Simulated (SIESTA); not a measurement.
Crystal: Pa.

```xyz
1
Lattice="-1.9625 1.9625 1.6190 1.9625 -1.9625 1.6190 1.9625 1.9625 -1.6190" Properties=species:S:1:pos:R:3 pbc="T T T"
Pa    0.0000    0.0000    0.0000
```

- Program: SIESTA 5.4.2
- Task: single point
- Functional: PBE
- Potentials or basis: PseudoDojo 0.4 standard NC with own actinide files (PBE files)
- Basis: DZP (energy shift 0.002 Ry; radii capped at 9.5 bohr)
- Grid cutoff: 800 Ry
- Energy shift: 0.002 Ry
- k mesh: 11 × 11 × 11
- Occupations: fermi-dirac, width 0.05 eV
- Spin: no spin polarisation

On this cell: pressure 7.8 GPa; band gap on the k mesh none (metal or under the smearing width).

The same run follows on a disturbed copy (cell strained at random at fixed volume):

```
CELL_PARAMETERS angstrom
-1.94881 1.89700 1.57386
1.97805 -1.98037 1.71036
1.94550 1.97706 -1.67492
ATOMIC_POSITIONS crystal
Pa 0.97013 0.96499 0.96842
```

**Question.** What changes?

**Answer.** The energy (extrapolated to zero smearing) moves by +13.1 meV/atom; pressure 8.5 GPa; band gap on the k mesh none (metal or under the smearing width).

Stress tensor (GPa, compression positive):
```
 9.10 -0.11 -1.63
-0.11  7.67  4.17
-1.63  4.17  8.60
```

Caveats: semicore shells carry a single zeta, which can move pressures by several GPa and volumes by a few percent; the valence orbitals were made in a potential fitted to the semicore shell under them, which widens gaps by tenths of an eV or more; spin-orbit coupling is left out, which moves the levels of the heavy elements; the basis of atomic orbitals isn't converged, which shifts pressures, moduli and gaps.

Time and hardware: of two timed runs behind this (PBE single point), the shorter needed 3.5 min of wall time and the longer 3.7 min, on one thread of Intel Xeon Platinum 8488C (Sapphire Rapids). Launch command of the longer: `siesta < Pa.fdf > Pa.out 2>&1`. The hosts were shared, so the times are rough.
